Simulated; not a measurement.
**Elastic constants of SrHg (Pm-3m), step by step**

```
CELL_PARAMETERS angstrom
3.92026 0.00000 0.00000
0.00000 3.92026 0.00000
0.00000 0.00000 3.92026
ATOMIC_POSITIONS crystal
Sr 0.50000 0.50000 0.50000
Hg 0.00000 0.00000 0.00000
```

Unless marked otherwise, the numbers come from PBEsol, all-electron LAPW, scalar-relativistic. k mesh 12×12×12, Fermi-Dirac smearing of 0.100 eV, basis error target 1 meV/atom. The cell was relaxed by PAW under this functional.

The cell is cubic and carries a residual pressure of 0.01 GPa at this level. Each strain component that symmetry leaves independent is applied at ±0.003 and ±0.006, the ions relax wherever a strain frees them, and the stress (tension positive, GPa) is read. Shears are engineering strains, γ = 2ε.

| strain | size | σxx | σyy | σzz | σyz | σxz | σxy |
| --- | --- | --- | --- | --- | --- | --- | --- |
| xx | -0.006 | -0.2933 | -0.1716 | -0.1716 | 0.0000 | 0.0000 | 0.0000 |
| xx | -0.003 | -0.1505 | -0.0905 | -0.0905 | 0.0000 | 0.0000 | 0.0000 |
| xx | +0.003 | 0.1267 | 0.0679 | 0.0679 | 0.0000 | 0.0000 | 0.0000 |
| xx | +0.006 | 0.2619 | 0.1451 | 0.1451 | 0.0000 | 0.0000 | 0.0000 |
| yz | -0.006 | -0.0126 | -0.0119 | -0.0119 | -0.1268 | 0.0000 | 0.0000 |
| yz | -0.003 | -0.0112 | -0.0110 | -0.0110 | -0.0634 | 0.0000 | 0.0000 |
| yz | +0.003 | -0.0112 | -0.0110 | -0.0110 | 0.0634 | 0.0000 | 0.0000 |
| yz | +0.006 | -0.0126 | -0.0119 | -0.0119 | 0.1268 | 0.0000 | 0.0000 |

The slope is [8(σ(+δ) − σ(−δ)) − (σ(+2δ) − σ(−2δ))]/(12δ), and the program imposes the crystal's symmetry on the matrix.

Problem. What are the independent elastic constants?

Solution. C11 = 46.2, C12 = 26.4, C44 = 21.1 GPa.

Problem. Do they meet the Born conditions?

Solution. C11 − C12 = 19.8, C11 + 2C12 = 99.0 and C44 = 21.1 GPa must all be positive, so the crystal is elastically stable; that says nothing yet of its phonons.

Problem. What moduli does a random aggregate of grains have?

Solution. B = (C11 + 2C12)/3 = 33.0 GPa. G_V = (C11 − C12 + 3C44)/5 = 16.6 and G_R = 5(C11 − C12)C44/(4C44 + 3(C11 − C12)) = 14.5, so G_H = 15.6 GPa. Then E = 9BG/(3B + G) = 40.4 GPa, ν = (3B − 2G)/(6B + 2G) = 0.296 and B/G = 2.12, on the ductile side of Pugh's 1.75 (a rule of thumb).

Problem. With the density of 7.944 g/cm³, how fast does sound travel, and what Debye temperature follows?

Solution. 

| direction | slow (m/s) | middle (m/s) | fast (m/s) |
| --- | --- | --- | --- |
| [100] | 1631 | 1631 | 2411 |
| [110] | 1116 | 1631 | 2689 |
| [111] | 1310 | 1310 | 2775 |

The mean of v⁻³ over directions and branches gives v_m = 1548 m/s and θ_D = (ħ/k_B) v_m (6π²n)^(1/3) = 148 K, n being atoms per volume. Young's modulus spans 27 to 52 GPa over directions, and the universal anisotropy index is 0.73.

Problem. How far do the constants move if PAW replaces LAPW in the same cell?

Solution. 

| constant | LAPW (GPa) | PAW (GPa) | difference |
| --- | --- | --- | --- |
| C11 | 46.2 | 46.1 | -0.1 |
| C12 | 26.4 | 26.4 | 0.0 |
| C44 | 21.1 | 21.1 | 0.0 |

Limits of these numbers: responses of metals move with mesh and smearing; no spin-orbit coupling on heavy atoms; the frozen-core PAW files of the compared runs were fitted under PBE, their cores solved anew for this functional.

Of two timed runs behind this (PBEsol elastic-constant; inputs of 2 atoms), the shorter took 76 s of wall time and the longer 6.3 min, on one thread of Intel Xeon Platinum 8488C (Sapphire Rapids). Launch command: `dft run input.yaml --threads 1 --pin off --max-ram 2560MiB --backend cpu --events-out ev --progress --plain --runs-dir out`. The hosts were shared, so the times are rough. The program was a development build.
